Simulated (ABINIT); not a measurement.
# HfS2 (P-3m1) in ABINIT: notebook

The runs below take HfS2 through single point, with PBE, LDA.

Everything below comes from runs of ABINIT 10.8.3 (patched build). Logs are shortened: lines on timing, memory, paths and dates and some standing lists are left out, and cuts for length are marked. The log counts tension as positive stress, the text compression.

**Measured values to compare with.**

“Stress-Tuned Optical Transitions in Layered 1T-MX2 (M=Hf, Zr, Sn; X=S, Se) Crystals”, 2022, pmc:9565717 quotes, for a bulk crystal of HfS2: band gap 1.96 eV (indirect).

From “Stress-Tuned Optical Transitions in Layered 1T-MX2 (M= Hf, Zr, Sn; X= S, Se) Crystals”, 2022, arxiv:2210.12074, for a bulk crystal of HfS2: band gap 1.96 eV (indirect).

How close the calculation comes is told below.

## 1. Starting point

Symmetry: P-3m1, No. 164, trigonal system. Conventional cell: a = 3.640 Å, b = 3.640 Å, c = 6.056 Å, α = 90.00°, β = 90.00°, γ = 120.00°. Hf (site symmetry -3m) is surrounded by 6 S at 2.54 Å. S (site symmetry 3m) has 3 Hf at 2.54 Å as nearest neighbours.

The cell is a database's computed one.

## 2. Single point, PBE

Contents of run.abi:

```
# Pseudopotentials
pp_dirpath "./"
pseudos "Hf.upf, S.upf"

# Structure
acell 3.63966418 3.63966418 6.05556247 Angstrom
rprim
     1.0000000000     0.0000000000     0.0000000000
    -0.5000000000     0.8660254038     0.0000000000
     0.0000000000     0.0000000000     1.0000000000
ntypat 2
znucl 72 16
natom 3
typat 1 2 2
xred
     0.0000000000     0.0000000000     0.0000000000
     0.3333333333     0.6666666667     0.2360479500
     0.6666666667     0.3333333333     0.7639520500

# Plane-wave basis
ecut 25.0

# k points
kptopt 1
ngkpt 6 6 4
nshiftk 1
shiftk 0.0 0.0 0.0

# Exchange and correlation
ixc 11

# Bands and occupations
nband 16
occopt 3
tsmear 0.00183747

# SCF cycle
nstep 100
tolvrs 1.0e-10

# Output
iomode 3
prtwf 0
prtden 0
prteig 0
prtebands 0
enunit 2
```

Potentials or basis: PseudoDojo NC SR PBE v0.4.1 standard.

Run with:

```console
$ abinit run.abi > log 2>&1
```

run.abo:

```text
.Version 10.8.3 of ABINIT
 Symmetries : space group P-3 m 1 (#164); Bravais hP (primitive hexag.)
================================================================================
 Values of the parameters that define the memory need of the present run
     intxc =       0    ionmov =       0      iscf =       7    lmnmax =       8
     lnmax =       8     mgfft =      54  mpssoang =       4    mqgrid =    3001
     natom =       3  nloc_mem =       1    nspden =       1   nspinor =       1
    nsppol =       1      nsym =      12    n1xccc =    2501    ntypat =       2
    occopt =       3   xclevel =       2
       mpw =        2820          nfft =       55296          nkpt =          24
================================================================================
================================================================================

--------------------------------------------------------------------------------
------------- Echo of variables that govern the present computation ------------
--------------------------------------------------------------------------------
 -outvars: echo values of preprocessed input variables --------
            acell      6.8779684905E+00  6.8779684905E+00  1.1443354607E+01 Bohr
              amu      1.78490000E+02  3.20660000E+01
             ecut      2.50000000E+01 Hartree
           enunit           2
              ixc          11
         kptrlatt        6    0    0      0    6    0      0    0    4
          kptrlen      4.12678109E+01
            natom           3
            nband          16
            ngfft          32      32      54
             nkpt          24
            nstep         100
             nsym          12
           ntypat           2
           occopt           3
           prtden           0
        prtebands           0
           prteig           0
            prtwf           0
            rprim      1.0000000000E+00  0.0000000000E+00  0.0000000000E+00
                      -5.0000000000E-01  8.6602540380E-01  0.0000000000E+00
                       0.0000000000E+00  0.0000000000E+00  1.0000000000E+00
          spgroup         164
           tolvrs      1.00000000E-10
           tsmear      1.83747000E-03 Hartree
            typat      1  2  2
           xangst      0.0000000000E+00  0.0000000000E+00  0.0000000000E+00
                      -5.4933234290E-17  2.1013610941E+00  1.4294031071E+00
                       1.8198320900E+00  1.0506805471E+00  4.6261593629E+00
            xcart      0.0000000000E+00  0.0000000000E+00  0.0000000000E+00
                      -1.0380876802E-16  3.9709969595E+00  2.7011803960E+00
                       3.4389842452E+00  1.9854984798E+00  8.7421742106E+00
             xred      0.0000000000E+00  0.0000000000E+00  0.0000000000E+00
[... 119 lines left out ...]
    1       0.000000000000      0.000000000000      0.000000000000
    2      -0.000000000000      0.000000000000     -0.041989072241
    3       0.000000000000     -0.000000000000      0.041989072241

 cartesian coordinates (angstrom) at end:
    1      0.00000000000000     0.00000000000000     0.00000000000000
    2     -0.00000000000000     2.10136109412060     1.42940310714044
    3      1.81983209000000     1.05068054706030     4.62615936285956

 cartesian forces (hartree/bohr) at end:
    1      0.00000000000000     0.00000000000000    -0.00000000000000
    2      0.00000000000000    -0.00000000000000     0.00366929748179
    3     -0.00000000000000     0.00000000000000    -0.00366929748179
 frms,max,avg= 1.7297234E-03 3.6692975E-03   0.000E+00  0.000E+00  0.000E+00 h/b

 cartesian forces (eV/Angstrom) at end:
    1      0.00000000000000     0.00000000000000    -0.00000000000000
    2      0.00000000000000    -0.00000000000000     0.18868286282703
    3     -0.00000000000000     0.00000000000000    -0.18868286282703
 frms,max,avg= 8.8945955E-02 1.8868286E-01   0.000E+00  0.000E+00  0.000E+00 e/A
 length scales=  6.877968490477  6.877968490477 11.443354606626 bohr
              =  3.639664180000  3.639664180000  6.055562470000 angstroms
 Fermi (or HOMO) energy (hartree) =   0.18375   Average Vxc (hartree)=  -0.35348
 Eigenvalues (hartree) for nkpt=  24  k points:
 kpt#   1, nband= 16, wtk=  0.00694, kpt=  0.0000  0.0000  0.0000 (reduced coord)
  -2.11692   -0.96467   -0.96059   -0.96059   -0.31562   -0.25482   -0.00497    0.06066
   0.06066    0.15940    0.16026    0.16026    0.23672    0.23672    0.26177    0.36495
      occupation numbers for kpt#   1
   2.00000    2.00000    2.00000    2.00000    2.00000    2.00000    2.00000    2.00000
   2.00000    2.00000    1.99999    1.99999    0.00000    0.00000    0.00000    0.00000
 prteigrs : prtvol=0 or 1, do not print more k-points.

 Fermi (or HOMO) energy (eV) =   5.00006   Average Vxc (eV)=  -9.61860
 Eigenvalues (   eV  ) for nkpt=  24  k points:
 kpt#   1, nband= 16, wtk=  0.00694, kpt=  0.0000  0.0000  0.0000 (reduced coord)
 -57.60436  -26.24995  -26.13906  -26.13906   -8.58846   -6.93393   -0.13536    1.65061
   1.65061    4.33755    4.36103    4.36103    6.44149    6.44149    7.12314    9.93075
 prteigrs : prtvol=0 or 1, do not print more k-points.

--- !EnergyTerms
iteration_state     : {dtset: 1, }
comment             : Components of total free energy in Hartree
kinetic             :  2.21194956136711E+01
hartree             :  1.85242021670467E+01
xc                  : -2.06278020026131E+01
Ewald energy        : -4.65583702048226E+01
psp_core            :  2.04671576423806E+00
local_psp           : -5.99425651203820E+01
non_local_psp       :  5.77864737282628E+00
internal            : -7.86596764100356E+01
'-kT*entropy'       : -1.93014704403518E-08
total_energy        : -7.86596764293370E+01
total_energy_eV     : -2.14043883730258E+03
band_energy         : -1.02172011192153E+01
...

 Cartesian components of stress tensor (hartree/bohr^3)
  sigma(1 1)= -4.67679621E-05  sigma(3 2)=  0.00000000E+00
  sigma(2 2)= -4.67679623E-05  sigma(3 1)=  0.00000000E+00
  sigma(3 3)= -6.95219733E-05  sigma(2 1)=  0.00000000E+00

-Cartesian components of stress tensor (GPa)         [Pressure=  1.5991E+00 GPa]
- sigma(1 1)= -1.37596095E+00  sigma(3 2)=  0.00000000E+00
- sigma(2 2)= -1.37596096E+00  sigma(3 1)=  0.00000000E+00
- sigma(3 3)= -2.04540707E+00  sigma(2 1)=  0.00000000E+00

== END DATASET(S) ==============================================================
================================================================================

 -outvars: echo values of variables after computation  --------
            acell      6.8779684905E+00  6.8779684905E+00  1.1443354607E+01 Bohr
           etotal     -7.8659676429E+01
            fcart      5.2198459994E-29  3.0136794928E-29 -0.0000000000E+00
                       2.0879383997E-28 -6.0273589856E-29  3.6692974818E-03
                      -2.6099229997E-28  3.0136794928E-29 -3.6692974818E-03
            rprim      1.0000000000E+00  0.0000000000E+00  0.0000000000E+00
                      -5.0000000000E-01  8.6602540380E-01  0.0000000000E+00
                       0.0000000000E+00  0.0000000000E+00  1.0000000000E+00
           strten     -4.6767962139E-05 -4.6767962294E-05 -6.9521973323E-05
                       0.0000000000E+00  0.0000000000E+00  0.0000000000E+00
           xangst      0.0000000000E+00  0.0000000000E+00  0.0000000000E+00
                      -5.4933234290E-17  2.1013610941E+00  1.4294031071E+00
                       1.8198320900E+00  1.0506805471E+00  4.6261593629E+00
             xred      0.0000000000E+00  0.0000000000E+00  0.0000000000E+00
                       3.3333333333E-01  6.6666666667E-01  2.3604795000E-01
                       6.6666666667E-01  3.3333333333E-01  7.6395205000E-01
 Calculation completed.
```

It took 39 s on 1 thread of Arm Neoverse V1, shared host; peak memory 0.08 GiB.

What came out:

```yaml
Free_energy: -2140.4388 eV
Largest_force: 0.189 eV/Å
Band_gap_on_the_k_mesh: 1.24 eV, indirect (least direct gap 2.00 eV)
Valence_electrons_inside_the_program's_atomic_spheres: Hf 8.33; S 3.96
```

Forces in eV/Å, atoms in the order of the input:
```
Hf   0.000  0.000  0.000
S    0.000  0.000  0.189
S    0.000  0.000 -0.189
```

Caveat: the cutoff is too short for stress, so the log's stress isn't used; spin-orbit coupling is left out, which moves the levels of the heavy elements; this functional lacks dispersion, which binds the layers, so the pressure and a relaxed spacing across them are unreliable.

## 3. Single point, PBE

Contents of run.abi:

```
pp_dirpath "./"
pseudos "Hf.upf, S.upf"

acell 3*1.0
rprim
     6.8779684858     0.0000000000     0.0000000000
    -3.4389842429     5.9564954351     0.0000000000
     0.0000000000     0.0000000000    11.4433545989
ntypat 2
znucl 72 16
natom 3
typat 1 2 2
xred
     0.0000000000     0.0000000000     0.0000000000
     0.3333333333     0.6666666667     0.2360479500
     0.6666666667     0.3333333333     0.7639520500

ecut 25.0

kptopt 1
ngkpt 6 6 4
nshiftk 1
shiftk 0.0 0.0 0.0

ixc 11

nband 16
occopt 3
tsmear 0.00183747

nstep 100
tolvrs 1.0e-10

iomode 3
prtwf 0
prteig 0
prtebands 0
enunit 2
prtden 1
prtvha 1
prtvclmb 1
prtpot 1
prtelf 1
```

Potentials or basis: PseudoDojo NC SR PBE v0.4.1 standard.

Run with:

```console
$ abinit run.abi > log 2>&1
```

run.abo:

```text
.Version 10.8.3 of ABINIT
 Symmetries : space group P-3 m 1 (#164); Bravais hP (primitive hexag.)
================================================================================
 Values of the parameters that define the memory need of the present run
     intxc =       0    ionmov =       0      iscf =       7    lmnmax =       8
     lnmax =       8     mgfft =      54  mpssoang =       4    mqgrid =    3001
     natom =       3  nloc_mem =       1    nspden =       1   nspinor =       1
    nsppol =       1      nsym =      12    n1xccc =    2501    ntypat =       2
    occopt =       3   xclevel =       2
       mpw =        2820          nfft =       55296          nkpt =          24
================================================================================
================================================================================

--------------------------------------------------------------------------------
------------- Echo of variables that govern the present computation ------------
--------------------------------------------------------------------------------
 -outvars: echo values of preprocessed input variables --------
            acell      1.0000000000E+00  1.0000000000E+00  1.0000000000E+00 Bohr
              amu      1.78490000E+02  3.20660000E+01
             ecut      2.50000000E+01 Hartree
           enunit           2
              ixc          11
         kptrlatt        6    0    0      0    6    0      0    0    4
          kptrlen      4.12678109E+01
            natom           3
[... 206 lines left out ...]
Ewald energy        : -4.65583702364969E+01
psp_core            :  2.04671576845084E+00
local_psp           : -5.99425650881458E+01
non_local_psp       :  5.77864737322926E+00
internal            : -7.86596764099802E+01
'-kT*entropy'       : -1.93014709968756E-08
total_energy        : -7.86596764292817E+01
total_energy_eV     : -2.14043883730107E+03
band_energy         : -1.02172011022651E+01
...

 Cartesian components of stress tensor (hartree/bohr^3)
  sigma(1 1)= -4.67679697E-05  sigma(3 2)=  0.00000000E+00
  sigma(2 2)= -4.67679697E-05  sigma(3 1)=  0.00000000E+00
  sigma(3 3)= -6.95219801E-05  sigma(2 1)=  0.00000000E+00

-Cartesian components of stress tensor (GPa)         [Pressure=  1.5991E+00 GPa]
- sigma(1 1)= -1.37596117E+00  sigma(3 2)=  0.00000000E+00
- sigma(2 2)= -1.37596117E+00  sigma(3 1)=  0.00000000E+00
- sigma(3 3)= -2.04540727E+00  sigma(2 1)=  0.00000000E+00

== END DATASET(S) ==============================================================
================================================================================

 -outvars: echo values of variables after computation  --------
            acell      1.0000000000E+00  1.0000000000E+00  1.0000000000E+00 Bohr
           etotal     -7.8659676429E+01
            fcart      1.3049615007E-29 -2.2602596212E-29 -0.0000000000E+00
                       1.3049615007E-29 -3.3903894318E-28  3.6692979402E-03
                      -2.6099230015E-29  3.6164153939E-28 -3.6692979402E-03
            rprim      6.8779684858E+00  0.0000000000E+00  0.0000000000E+00
                      -3.4389842429E+00  5.9564954351E+00  0.0000000000E+00
                       0.0000000000E+00  0.0000000000E+00  1.1443354599E+01
           strten     -4.6767969697E-05 -4.6767969652E-05 -6.9521980098E-05
                       0.0000000000E+00  0.0000000000E+00  0.0000000000E+00
           xangst      0.0000000000E+00  0.0000000000E+00  0.0000000000E+00
                       1.0173469168E-16  2.1013610926E+00  1.4294031062E+00
                       1.8198320888E+00  1.0506805463E+00  4.6261593597E+00
             xred      0.0000000000E+00  0.0000000000E+00  0.0000000000E+00
                       3.3333333333E-01  6.6666666667E-01  2.3604795000E-01
                       6.6666666667E-01  3.3333333333E-01  7.6395205000E-01
 Calculation completed.
```

Wall time 48 s (1 thread of Intel Xeon, shared host); peak memory 0.08 GiB.

What came out:

| Property | Result |
| --- | --- |
| Free energy | -2140.4388 eV |
| Largest force | 0.189 eV/Å |
| Band gap on the k mesh | 1.24 eV, indirect (least direct gap 2.00 eV) |
| Valence electrons inside the program's atomic spheres | Hf 8.33; S 3.96 |

Forces in eV/Å, atoms in the order of the input:
```
Hf   0.000  0.000  0.000
S    0.000  0.000  0.189
S    0.000  0.000 -0.189
```

Caveat: the cutoff is too short for stress, so the log's stress isn't used; spin-orbit coupling is left out, which moves the levels of the heavy elements; this functional lacks dispersion, which binds the layers, so the pressure and a relaxed spacing across them are unreliable.

## 4. Single point, PBE

run.abi, as its differences from that of step 3:

```diff
@@ -1 +1,2 @@
+# Pseudopotentials
 pp_dirpath "./"
@@ -3,2 +4,3 @@
 
+# Structure
 acell 3*1.0
@@ -17,4 +19,6 @@
 
+# Plane-wave basis
 ecut 25.0
 
+# k points
 kptopt 1
@@ -24,8 +28,11 @@
 
+# Exchange and correlation
 ixc 11
 
+# Bands and occupations
 nband 16
 occopt 3
-tsmear 0.00183747
+tsmear 0.05 eV
 
+# SCF cycle
 nstep 100
@@ -33,11 +40,7 @@
 
+# Output
 iomode 3
 prtwf 0
+prtden 0
 prteig 0
 prtebands 0
-enunit 2
-prtden 1
-prtvha 1
-prtvclmb 1
-prtpot 1
-prtelf 1
```

Run with:

```console
$ mpirun --bind-to none -np 4 abinit run.abi > log 2>&1
```

It took 8 s on 4 MPI ranks of AMD EPYC 9R14 (Zen 4), shared host; peak memory 0.28 GiB.

It converged, with:

```
Free energy                                           : -2140.4388 eV
Largest force                                         : 0.189 eV/Å
Band gap on the k mesh                                : 1.24 eV, indirect (least direct gap 2.00 eV)
Valence electrons inside the program's atomic spheres : Hf 8.33; S 3.96
```

Forces in eV/Å, atoms in the order of the input:
```
Hf   0.000  0.000  0.000
S    0.000  0.000  0.189
S    0.000  0.000 -0.189
```

Levels at points of the mesh, in eV from the valence-band top:
```
           k point  band 8  band 9  band 10  band 11  band 12  band 13  band 14  band 15  band 16
(0.00, 0.00, 0.00)   -2.71   -2.71    -0.02     0.00     0.00     2.08     2.08     2.76     5.57
(0.50, 0.00, 0.00)   -2.80   -2.40    -2.34    -1.70    -1.19     1.38     4.12     4.13     6.42
(0.00, 0.00, 0.50)   -2.68   -2.68    -1.55    -0.09    -0.09     2.05     2.05     3.01     5.94
(0.50, 0.00, 0.50)   -3.26   -2.50    -2.23    -1.02    -0.86     1.24     4.11     4.17     5.91
```

Caveat: the cutoff is too short for stress, so the log's stress isn't used; spin-orbit coupling is left out, which moves the levels of the heavy elements; this functional lacks dispersion, which binds the layers, so the pressure and a relaxed spacing across them are unreliable.

[end of part 1 of 2]
